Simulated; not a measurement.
## SeO₂: Quadrupolar parameters

The cell is a COD entry, its atoms then relaxed with PBE in this cell.

Space group Pmc2_1 (No. 26); a = 5.0722, b = 4.4704, c = 7.5309 Å.

```csv
site,Wyckoff,site symmetry,x,y,z
Se1,2b,m..,0.5000,0.2596,0.0027
Se3,2a,m..,0.0000,0.1222,0.3754
O5,4c,1,0.2511,0.1609,0.8375
O9,2b,m..,0.5000,0.6214,0.9653
O11,2a,m..,0.0000,0.7442,0.6713
```

One atom of each set is listed.

Method: Kohn–Sham DFT, PBE, plane waves and PAW, scalar-relativistic, 420 eV cutoff, Γ-centred 5×5×3 k-points, Fermi–Dirac smearing 0.02 eV.

Conventions: |V_zz| ≥ |V_yy| ≥ |V_xx|, η = (V_xx − V_yy)/V_zz, C_Q = eQV_zz/h.

¹⁷O: I = 5/2, Q = -25.58 mb. Nuclear quadrupole moments: year-2017 set (Pyykkö).

```tsv
site	atoms	first shell	V_xx, V_yy, V_zz (10²¹ V/m²)	η	C_Q (MHz)
Se1	2	3 O at 1.64–1.83 Å	13.75, 22.5, -36.2	0.24	–
Se3	2	3 O at 1.65–1.82 Å	13.97, 22.4, -36.4	0.23	–
O5	4	2 Se at 1.82–1.83 Å, angle 123°	-0.15, -14.06, 14.21	0.98	-8.79
O9	2	1 Se at 1.64 Å	-4.65, -8.80, 13.45	0.31	-8.32
O11	2	1 Se at 1.65 Å	-4.85, -8.47, 13.33	0.27	-8.24
```

At O9 and O11 V_zz points along its bond to Se (within 2°) in each case.

Se has no stable isotope with a ground-state quadrupole moment in the table, so no C_Q is given.

Where η is near 1 the sign of V_zz means little.

The relaxation (6 steps) took 49 s of wall time (49 s of CPU time) and 0.57 GiB at its peak, on 1 thread of Intel Xeon 6975P-C (Granite Rapids) (x86_64; 16 cores open to the job, memory cap 2.5 GiB, no GPU), a shared host with a load of 0.5 a core.
